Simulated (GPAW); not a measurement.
BN: equation of state with r2SCAN

BN:

```
N B
1.0
     0.00000    1.81300    1.81300
     1.81300    0.00000    1.81300
     1.81300    1.81300    0.00000
N B
1 1
Direct
  0.25000 0.25000 0.25000
  0.00000 0.00000 0.00000
```

The cell is a database's computed one.

| Property | Result |
| --- | --- |
| Program | GPAW 26.7.0 |
| Task | equation of state |
| Functional | r2SCAN |
| Potentials or basis | GPAW PAW data sets (gpaw-data 1.2.1) |
| Cutoff | 800 eV |
| Basis | pw |
| k mesh | 13 × 13 × 13 |
| Occupations | fermi-dirac, width 0.05 eV |
| Spin | no spin polarisation |
| Maxiter | 150 |
| Eos scales | [0.94, 0.96, 0.98, 1.0, 1.02, 1.04, 1.06] |

```yaml
Equilibrium_volume: "5.88 Å³/atom (rough: see the caveat)"
Bulk_modulus: 390 GPa (rough)
```

Energy against volume, from the lowest point:
```csv
volume (Å³/atom),energy (meV/atom)
5.602,17.12
5.721,5.25
5.840,0.00
5.959,0.95
6.078,7.36
6.198,18.77
6.317,34.82
```

Wall time 4.5 min on 1 thread of Arm Neoverse V2, with other jobs on the host, peak memory 0.35 GiB.

Caveat: the PAW data sets were made with another functional, which shifts forces and pressure a little.
